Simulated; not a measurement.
## One structure, 3 elements: Rb2O, Rb2S, Rb2Te

Plane-wave DFT with scalar-relativistic PAW potentials, cutoff 420 eV, Γ-centred meshes chosen by cell and gap, Gaussian smearing with energies taken to zero width. Every cell was relaxed (cell and atoms) in a run of its own, within the symmetry of its start. Functional: PBE.

All members share space group Fm-3m and the same sites; only the element on one set of sites changes (O, S, Te). Members needn't be the stable form of their composition. Energies over the elements, where given, are against the elements' standard states in the same functional (H₂, N₂, O₂ and halogens uncorrected, Hg as a solid). The first member:

Space group Fm-3m (No. 225). a = 6.869 Å, b = 6.869 Å, c = 6.869 Å, α = 90.00°, β = 90.00°, γ = 90.00°
```tsv
atom	site	symmetry	x	y	z
Rb	8c	-43m	0.2500	0.7500	0.7500
O	4a	m-3m	0.0000	0.0000	0.0000
```

| compound | V (Å³/atom) | a (Å) | gap on mesh (eV) | energy over elements (eV/atom) |
| --- | --- | --- | --- | --- |
| Rb2O | 27.00 | 6.869 | 1.32 | -0.894 |
| Rb2Te | 53.04 | 8.602 | 1.89 | -1.010 |

Q: Predict the member with S.

A: V (Å³/atom) 40.04, a (Å) 7.832, gap on mesh (eV) 1.96, energy over elements (eV/atom) -1.017. Interpolating linearly in period between O and Te would give 35.68 Å³/atom (10.9 % too small) and a gap of 1.51 eV, with -0.933 eV/atom over the elements. Over the whole series the volume grows at each step down the group; the gap has no steady trend; binding against the elements is strongest for S.

Spin-orbit coupling is left out, which matters for the bands of heavy elements.

Run times: 7 timed runs behind this needed 4.1 to 39 s of wall time each (median 10 s), on 1 to 10 threads of various Arm Neoverse and Intel Xeon processors (where recorded). Some hosts were shared with other jobs. The program was a development build.
